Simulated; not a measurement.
# SiO2 (Cristobalite) (P4_12_12): notebook, part 2 of 2

Earlier steps stand in the parts before.

### 3 Relaxation of cell and atoms, r2SCAN

File input.yaml:

```yaml
crystal:
  lattice:
    - [4.982, 0.0, 0.0]
    - [0.0, 4.982, 0.0]
    - [0.0, 0.0, 6.963]
  atoms:
    - { symbol: Si, position: [0.79897, 0.20103, 0.75] }
    - { symbol: Si, position: [0.70103, 0.70103, 0.5] }
    - { symbol: Si, position: [0.20103, 0.79897, 0.25] }
    - { symbol: Si, position: [0.29897, 0.29897, 0.0] }
    - { symbol: O, position: [0.10347, 0.23989, 0.82187] }
    - { symbol: O, position: [0.26011, 0.60347, 0.07187] }
    - { symbol: O, position: [0.89653, 0.76011, 0.32187] }
    - { symbol: O, position: [0.73989, 0.39653, 0.57187] }
    - { symbol: O, position: [0.60347, 0.26011, 0.92813] }
    - { symbol: O, position: [0.76011, 0.89653, 0.67813] }
    - { symbol: O, position: [0.39653, 0.73989, 0.42813] }
    - { symbol: O, position: [0.23989, 0.10347, 0.17813] }
hamiltonian:
  xc: r2scan
  pseudopotentials: { kind: paw }
kpoints:
  mp_grid: { grid: [6, 6, 4] }
scf:
  occupations: { method: fermi_dirac, width: 0.05 }
output:
  forces: true
  stress: true
  eigenvalues: true
relax:
  f_tol: 0.01
  max_steps: 40
  cell: { stress_tol: 0.05 }
```

Potentials or basis: built-in PAW.

Started as:

```console
> dft run input.yaml --threads 4 --pin off --max-ram 11264MiB --backend cpu --events-out ev --progress --plain --runs-dir out
```

The log of the run:

```text
Warning: RAYON_NUM_THREADS=4 ignored (pool sized by the plan → 4); use --threads N
Engine: dft, aarch64-unknown-linux-gnu
Pseudopotentials: kind: paw
Pseudopotential: Si, paw, valence charge 4, recommended cutoff 500 eV (meta_gga), Si.paw
Pseudopotential: O, paw, valence charge 6, recommended cutoff 500 eV (meta_gga), O.paw
Functional definition: r2SCAN
  parameter k0 = 0.174
  parameter k1 = 0.065
  parameter a1 = 4.9479
  exchange = r2scan_x(k0 = k0, k1 = k1, a1 = a1)
  correlation = r2scan_c
Crystal: 12 atoms, lattice volume = 172.824 Å³
Basis set: ecut = 500 eV, 4373 PW (Γ), exchange–correlation on 160×160×216 points (64 copies of the dense FFT grid, shifted against one another)
Bands: 44, of which v1, the nominal top of the filled ones, is band 32 counted from 1 (31 counted from 0)
Symmetry: 8 space group operations
Space group: P41212 (ITA 92), of the structure as read, at distance tolerance 5.6e-5 Å
k-points: 30 of 144 (time reversal used)
Non-local potential: Si, projectors of the file, l = 0: 2, l = 1: 2, l = 2: 2
Non-local potential: O, projectors of the file, l = 0: 2, l = 1: 2, l = 2: 1
PAW form: soft (Blöchl's): semilocal exchange-correlation on the pseudo side does not see the compensation charge
PAW frozen core: Si, regenerated for the run's functional (the file was generated under x = pbe(κ = 0.804, μ = 0.2195149727645171), c = pbe(β = 0.06672455060314922))
PAW frozen core: O, regenerated for the run's functional (the file was generated under x = pbe(κ = 0.804, μ = 0.2195149727645171), c = pbe(β = 0.06672455060314922))
PAW one-centre angular grid: Si, 302 points (default); XC on 160 Gauss nodes
PAW one-centre angular grid: O, 302 points (default); XC on 160 Gauss nodes
Initial density: superposition of atomic densities (neutral atoms: chi_scale 0, normalization atom), corrected by the library's trained network
Initial wavefunctions: pseudopotential atomic-orbital guess
Functional: x = r2scan, c = r2scan; τ floored in thin density (d = 2e-4 eV/Å³)
SCF iter   1: F=—  HF=-7119.954017 eV  |F-HF|=—  |Δ(HF+E_count)|=         —  Δρ=6.86e-3  dr2=7.97e-2  dr2_τ=1.09e0  ethr=1.77e-3  ⟨swp⟩=6.9  Hψ=7026  notcnv=0  defer=48
preconditioner: auto → Resta (q_TF=auto, 2.312 Å⁻¹)  ε∞=2.6  [insulator: Δε(μ)=6.419 eV  Ē_g=18.001 eV  σ=0.050 eV  W_gap=1.00  n_scr=36 (ndim 8)  ℏωp=22.6 eV  f_vac=0.232  D(μ)=0.00/eV (n_scr^D=0)  ε∞_Penn≈2.6]
SCF iter   2: F=—  HF=-7120.295212 eV  |F-HF|=—  |Δ(HF+E_count)|=   3.41e-1  Δρ=4.45e-3  dr2=2.24e-2  dr2_τ=1.79e-3  ethr=1.25e-4  ⟨swp⟩=3.2  Hψ=2910  notcnv=0  defer=161
SCF iter   3: F=—  HF=-7120.292568 eV  |F-HF|=—  |Δ(HF+E_count)|=   2.64e-3  Δρ=5.28e-4  dr2=4.13e-4  dr2_τ=1.86e-4  ethr=3.50e-5  ⟨swp⟩=2.0  Hψ=2071  notcnv=0  defer=161
SCF iter   4: F=—  HF=-7120.292632 eV  |F-HF|=—  |Δ(HF+E_count)|=   6.42e-5  Δρ=1.62e-4  dr2=1.99e-5  dr2_τ=2.68e-6  ethr=6.45e-7  ⟨swp⟩=2.2  Hψ=2019  notcnv=0  defer=161
SCF iter   5: F=—  HF=-7120.292636 eV  |F-HF|=—  |Δ(HF+E_count)|=   4.43e-6  Δρ=6.17e-5  dr2=6.52e-6  dr2_τ=2.59e-7  ethr=3.11e-8  ⟨swp⟩=2.0  Hψ=2119  notcnv=0  defer=161
SCF iter   6: F=—  HF=-7120.292637 eV  |F-HF|=—  |Δ(HF+E_count)|=   1.73e-7  Δρ=1.69e-5  dr2=5.50e-7  dr2_τ=8.83e-9  ethr=1.02e-8  ⟨swp⟩=3.0  Hψ=2342  notcnv=0  defer=161
SCF iter   7: F=-7120.292637 eV  HF=-7120.292637 eV  |F-HF|=4.58e-9  |Δ(HF+E_count)|=   1.01e-7  Δρ=2.63e-6  dr2=1.36e-8  dr2_τ=4.72e-10  ethr=1.56e-10  ⟨swp⟩=12.9  Hψ=6820  notcnv=0
SCF 1 converged in 7 iterations: F = -7120.292637 eV  dr2 = 1.36e-8
[... 65 lines left out ...]
Free energy (F): -7120.305537 eV
Harris-Foulkes:  -7120.305537 eV  (|F-HF|=1.09e-11)
Internal energy: -7120.305537 eV  (E = F + TS)
E sigma→0 (E₀):  -7120.305537 eV
Fermi energy:    4.131826 eV
--- Per-component energies (eV) ---
  E_band       = -401.603491
  E_kinetic    = 1620.457398
  E_local      = -4502.130017  (includes V_loc(G=0)·N_el)
  E_nonlocal   = 472.025812
  E_hartree    = 1659.402877
  E_xc         = -800.137651
  E_vxc        = -1059.452217  (∫ρ·V_xc dr)
  E_paw        = -3367.630428  (= ΣΔE_a)
  E_vpaw       = -318.261315  (= ΣTr[D̂ρ^β])
  E_aug_tail   = 0.008486  (compensation charges beyond the density's cutoff)
  E_vtau       = 66.942521  (kinetic-family band-sum trace: ∫τ·v_τ [+ j·A + Jᵃ·Aᵃ] dr)
  E_ewald      = -2201.740755
  E_core_change = -0.561259  (= ΣΔE_core)
  E_smearing   = -0.000000  (= −TS)
  E_closure    = -0.000000  (closes the sum)
  Σ components = -7120.305537   (vs F -7120.305537, Δ=0.00e0)
--- Forces (eV/Å), atoms counted from 1 ---
  atom   1  Si     0.00171438    -0.00171438    -0.00000000
  atom   2  Si    -0.00171438    -0.00171438     0.00000000
  atom   3  Si    -0.00171438     0.00171438    -0.00000000
  atom   4  Si     0.00171438     0.00171438     0.00000000
  atom   5  O      0.00144910    -0.00062675     0.00051908
  atom   6  O      0.00062675     0.00144910     0.00051908
  atom   7  O     -0.00144910     0.00062675     0.00051908
  atom   8  O     -0.00062675    -0.00144910     0.00051908
  atom   9  O      0.00144910     0.00062675    -0.00051908
  atom  10  O      0.00062675    -0.00144910    -0.00051908
  atom  11  O     -0.00144910    -0.00062675    -0.00051908
  atom  12  O     -0.00062675     0.00144910    -0.00051908
  max |Σ_I F_I| component: 1.03e-17 eV/Å
--- Stress (GPa, compression-positive) ---
       -0.000999      -0.000000      -0.000000
       -0.000000      -0.000999      -0.000000
       -0.000000      -0.000000      -0.017976
  P = ⅓ Tr σ = -0.0067 GPa (-0.067 kbar)
--- Band table (eV; the first three rows and the last of 30) ---
  k-point 0: bands = ["-19.5011", "-18.6013", "-18.6013", "-17.4684", "-17.4238", "-17.4191", "-17.4102", "-17.4102", "-8.6298", "-6.5262", "-6.5262", "-4.9309", "-4.8169", "-4.8169", "-4.3120", "-4.1554", "-2.0858", "-2.0571", "-2.0571", "-1.4858", "-1.4049", "-1.1009", "-0.8793", "-0.8517", "-0.8517", "-0.3972", "-0.3972", "-0.3424", "0.2349", "0.6200", "0.6200", "0.9259", "7.2658", "10.5630", "10.5630", "11.0403", "11.0403", "11.5118", "11.9556", "12.8491", "12.9030", "12.9030", "13.2351", "13.4949"]
  k-point 1: bands = ["-19.4376", "-18.9645", "-18.2061", "-17.5683", "-17.4215", "-17.4181", "-17.4121", "-17.4116", "-8.4561", "-7.2894", "-5.8253", "-5.0220", "-4.7894", "-4.7059", "-4.4188", "-4.2583", "-2.0305", "-2.0276", "-1.9310", "-1.4395", "-1.3361", "-1.0777", "-1.0330", "-0.9437", "-0.8863", "-0.7723", "-0.2077", "0.0507", "0.2802", "0.4229", "0.5923", "0.8112", "7.6227", "9.6945", "10.8621", "11.2554", "11.4218", "11.5459", "11.7100", "12.7007", "12.7275", "13.0306", "13.1626", "13.2551"]
  k-point 2: bands = ["-19.2530", "-19.2530", "-17.8375", "-17.8375", "-17.4162", "-17.4162", "-17.4154", "-17.4154", "-7.9755", "-7.9755", "-5.3100", "-5.3100", "-4.6309", "-4.6309", "-4.4901", "-4.4901", "-1.9822", "-1.9822", "-1.6254", "-1.6254", "-1.1815", "-1.1815", "-0.9946", "-0.9946", "-0.9908", "-0.9908", "0.0880", "0.0880", "0.3834", "0.3834", "0.5292", "0.5292", "8.5448", "8.5448", "11.2733", "11.2733", "11.5048", "11.5048", "12.2878", "12.2878", "12.4578", "12.4578", "13.2812", "13.2812"]
  k-point 29: bands = ["-18.5660", "-18.5660", "-18.5660", "-18.5660", "-17.4822", "-17.4822", "-17.4822", "-17.4822", "-6.5629", "-6.5629", "-6.5629", "-6.5629", "-4.1865", "-4.1865", "-4.1865", "-4.1865", "-2.0905", "-2.0905", "-2.0905", "-2.0905", "-1.3450", "-1.3450", "-1.3450", "-1.3450", "-0.4364", "-0.4364", "-0.4364", "-0.4364", "0.3061", "0.3061", "0.3061", "0.3061", "10.9021", "10.9021", "10.9021", "10.9021", "11.5486", "11.5486", "11.5486", "11.5486", "12.2557", "12.2557", "12.2557", "12.2557"]
--- Relaxed structure (5 steps of the walk, 5 accepted, 1 SCFs on fresh bases) ---
  F+E_penalty+E_count = -7120.30553661 eV   max|allowed force component| = 1.714e-3 eV/Å   (the final SCF, on the basis selected at the relaxed cell)
  cell:  # Å, volume = 172.2128 Å³
    - [4.985544587913529, 2.368530381213737e-34, 5.864646421089404e-19]
    - [1.5072466062269237e-34, 4.985544587913529, -1.2916081039193548e-34]
    - [8.196614417913586e-19, -1.8051969052411182e-34, 6.928514556661588]
  atoms:
    - { symbol: Si, position: [0.801649835122356, 0.1983501648776438, 0.7499999999999999] }
    - { symbol: Si, position: [0.6983501648776439, 0.6983501648776439, 0.49999999999999994] }
    - { symbol: Si, position: [0.1983501648776438, 0.801649835122356, 0.24999999999999997] }
    - { symbol: Si, position: [0.30164983512235616, 0.30164983512235616, -2.207705741605777e-20] }
    - { symbol: O, position: [0.10773932992349376, 0.23849061324999454, 0.8192835600910764] }
    - { symbol: O, position: [0.2615093867500054, 0.6077393299234937, 0.0692835600910765] }
    - { symbol: O, position: [0.8922606700765062, 0.7615093867500052, 0.31928356009107645] }
    - { symbol: O, position: [0.7384906132499947, 0.3922606700765062, 0.5692835600910764] }
    - { symbol: O, position: [0.6077393299234937, 0.2615093867500054, 0.9307164399089236] }
    - { symbol: O, position: [0.7615093867500052, 0.8922606700765062, 0.6807164399089235] }
    - { symbol: O, position: [0.3922606700765062, 0.7384906132499947, 0.4307164399089235] }
    - { symbol: O, position: [0.23849061324999454, 0.10773932992349376, 0.18071643990892347] }
```

Run time: 57 s. Hardware: 4 threads of Arm Neoverse V2, shared host; peak memory 0.87 GiB.

Results:

| Quantity | Value |
| --- | --- |
| Free energy | -7120.3055 eV |
| Relaxed volume | 14.35 Å³/atom |
| Relaxed cell | a = 4.986 Å, b = 4.986 Å, c = 6.929 Å, α = 90.00°, β = 90.00°, γ = 90.00° |
| Space group after relaxing (to 0.05 Å) | P4_12_12 (No. 92) |
| Energy gained by relaxing | 1.1 meV/atom |
| Ionic steps | 6 |
| Pressure after relaxing | 0.0 GPa |
| Band gap on the k mesh | 6.34 eV, direct |

Forces in eV/Å, atoms in the order of the input:
```
Si   0.002 -0.002  0.000
Si  -0.002 -0.002  0.000
Si  -0.002  0.002  0.000
Si   0.002  0.002  0.000
O    0.001 -0.001  0.001
O    0.001  0.001  0.001
O   -0.001  0.001  0.001
O   -0.001 -0.001  0.001
O    0.001  0.001 -0.001
O    0.001 -0.001 -0.001
O   -0.001 -0.001 -0.001
O   -0.001  0.001 -0.001
```

The path:
```tsv
step	energy change (eV)	largest force (eV/Å)	volume (Å³)
1	0.0000	0.1828	172.82
2	-0.0073	0.1196	173.51
3	-0.0109	0.0185	174.18
4	-0.0117	0.0123	173.65
5	-0.0131	0.0024	172.21
6	-0.0129	0.0024	172.21
```

Final structure:
```cif
data_structure
_symmetry_space_group_name_H-M 'P 1'
_symmetry_Int_Tables_number 1
_cell_length_a 4.9855
_cell_length_b 4.9855
_cell_length_c 6.9285
_cell_angle_alpha 90.000
_cell_angle_beta 90.000
_cell_angle_gamma 90.000
_cell_volume 172.21
loop_
_atom_site_label
_atom_site_type_symbol
_atom_site_fract_x
_atom_site_fract_y
_atom_site_fract_z
_atom_site_occupancy
Si1 Si 0.80165 0.19835 0.75000 1
Si2 Si 0.69835 0.69835 0.50000 1
Si3 Si 0.19835 0.80165 0.25000 1
Si4 Si 0.30165 0.30165 0.00000 1
O1 O 0.10774 0.23849 0.81928 1
O2 O 0.26151 0.60774 0.06928 1
O3 O 0.89226 0.76151 0.31928 1
O4 O 0.73849 0.39226 0.56928 1
O5 O 0.60774 0.26151 0.93072 1
O6 O 0.76151 0.89226 0.68072 1
O7 O 0.39226 0.73849 0.43072 1
O8 O 0.23849 0.10774 0.18072 1
```

Caveat: the plane-wave basis is chosen anew once the cell has moved, so the energies of steps on either side of that aren't comparable; the PAW data sets come from PBE, with cores solved anew for the run's functional, which leaves a small shift of forces and pressure. A k mesh can miss the band edges.
